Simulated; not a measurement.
CoCN: a run of the program with trial settings.

```yaml
crystal:
  lattice:
    - [1.40198823, 0.809438282, 3.6070378002]
    - [-1.40198823, 0.809438282, 3.6070378002]
    - [0.0, -1.618876564, 3.6070378002]
  atoms:
    - { symbol: Co, position: [0.997495, 0.997495, 0.997495] }
    - { symbol: C, position: [0.55512233, 0.55512233, 0.55512233] }
    - { symbol: "N", position: [0.438166, 0.438166, 0.438166] }
basis:
  ecutwfc: 420
kpoints:
  mp_grid: { grid: [6, 6, 6] }
hamiltonian:
  xc: pbe
scf:
  occupations: { method: gaussian, width: 0.1 }
  mixing: { algorithm: msr1, beta: 0.035 }
  max_iter: 60
output:
  forces: true
  stress: true
  eigenvalues: true
```

Command:

```bash
dft run input.yaml --threads 1 --pin off --max-ram 1331MiB --backend cpu --events-out ev --progress --plain --runs-dir out
```

Output, shortened (HF is the Harris–Foulkes energy, dr2 the density residual in eV):

```text
Pseudopotential: Co, paw, valence charge 17, recommended cutoff 420 eV (normal)
Pseudopotential: C, paw, valence charge 4, recommended cutoff 420 eV (normal)
Pseudopotential: N, paw, valence charge 5, recommended cutoff 420 eV (normal)
Crystal: 3 atoms, lattice volume = 24.560 Å³
Basis set: ecut = 420 eV, 499 PW (Γ), exchange–correlation on 54×54×54 points (8 copies of the dense FFT grid, shifted against one another)
Bands: 17, of which v1, the nominal top of the filled ones, is band 13 counted from 1 (12 counted from 0)
Symmetry: 6 space group operations
Space group: R3m (ITA 160), of the structure as read, at distance tolerance 2.9e-5 Å
k-points: 32 of 216 (time reversal used)
Initial density: superposition of atomic densities, corrected by the library's trained network
SCF iter   1: HF=-5759.981955 eV  Δρ=2.25e-2  dr2=6.89e-2
SCF iter   2: HF=-5759.980350 eV  Δρ=1.99e-2  dr2=5.13e-2
SCF iter   3: HF=-5759.973655 eV  Δρ=7.41e-3  dr2=3.34e-3
SCF iter   4: HF=-5759.972974 eV  Δρ=2.92e-3  dr2=1.36e-3
   ...
SCF iter   7: HF=-5759.973045 eV  Δρ=4.56e-4  dr2=4.08e-5
SCF iter   8: HF=-5759.973049 eV  Δρ=1.12e-4  dr2=3.91e-6
SCF iter   9: F=-5759.973048 eV  HF=-5759.973048 eV  Δρ=2.15e-5  dr2=5.74e-8
SCF 1 converged in 9 iterations: F = -5759.973048 eV  dr2 = 5.74e-8
SCF converged after 9 iterations
Free energy (F): -5759.973048 eV
E sigma→0 (E₀):  -5759.968813 eV
Entropy (-TS):   -0.008470 eV (-2.823 meV/atom)
Fermi energy:    13.743021 eV
--- Forces (eV/Å), atoms counted from 1 ---
  atom   1  Co     0.00000000     0.00000000     0.00027934
  atom   2  C      0.00000000     0.00000000     0.16405740
  atom   3  N     -0.00000000     0.00000000    -0.16424812
--- Stress (GPa, compression-positive) ---
       -0.892269       0.000000       0.000000
        0.000000      -0.892269      -0.000000
        0.000000      -0.000000      -0.574398
  P = ⅓ Tr σ = -0.7863 GPa (-7.863 kbar)
```

The inputs are trials, many of them unsound on purpose. Their numbers show the effect of the settings and aren't properties of the material.

Timing: of two timed runs behind this (PBE single point; inputs of 3 atoms), the shorter took 3.7 s of wall time and the longer 11 s, on one thread (processor not recorded). The program was a development build.
